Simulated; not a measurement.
TiSe:

```
Se Ti
1.0
     4.17836    0.00000    0.00000
     0.00000    4.17836    0.00000
     0.00000    0.00000    5.98442
Se Ti
2 2
Direct
  0.00000 0.50000 0.76056
  0.50000 0.00000 0.23944
  0.00000 0.00000 0.00000
  0.50000 0.50000 0.00000
```

The cell comes from a database or a generator and needn't be the stable form of this composition.

| Quantity | Value |
| --- | --- |
| Program | unnamed code |
| Task | relaxation of cell and atoms |
| Functional | PBEsol |
| Dispersion | D3(BJ)-ATM |
| Potentials or basis | built-in PAW |
| Cutoff | 420 eV (not typed: the program's choice for these potentials) |
| k mesh | 7 × 7 × 5 |
| Occupations | fermi-dirac, width 0.05 eV |
| Spin | no spin polarisation |

At the start: volume 26.12 Å³/atom.

Task: How do energy, volume and symmetry change on relaxing?

Result: It ends after 8 steps and the volume is 19.97 Å³/atom (-23.6 %); space group P4/nmm (No. 129, to 0.05 Å).

The path:
```tsv
step	energy change (eV)	largest force (eV/Å)	volume (Å³)
1	0.0000	0.3225	104.48
2	-0.1956	0.2259	92.30
3	-0.2793	0.1663	87.22
4	-0.3449	0.1069	83.60
5	-0.3787	0.0904	80.26
6	-0.3803	0.0907	79.74
7	-0.3812	0.0038	79.86
8	-0.3794	0.0036	79.86
```

Final structure:
```
Se Ti
1.0
     4.09677    0.00000    0.00000
     0.00000    4.09677    0.00000
     0.00000    0.00000    4.75828
Se Ti
2 2
Cartesian
  0.0000 2.0484 3.3326
  2.0484 0.0000 1.4257
  0.0000 0.0000 0.0000
  2.0484 2.0484 0.0000
```

Caveat: the volume moved by over 15 %; the plane-wave basis is chosen anew once the cell has moved, so the energies of steps on either side of that aren't comparable; the PAW data sets come from PBE, with cores solved anew for the run's functional, which leaves a small shift of forces and pressure.

Time and hardware: the run behind this (4 atoms in its input) took 40 s (wall time) on 2 threads of AMD EPYC 7R43 (Zen 3), with a peak memory of 0.49 GiB. The command was `dft run input.yaml --threads 2 --pin off --max-ram 5632MiB --backend cpu --events-out ev --progress --plain --runs-dir out`. The host was shared, and the program was a development build.
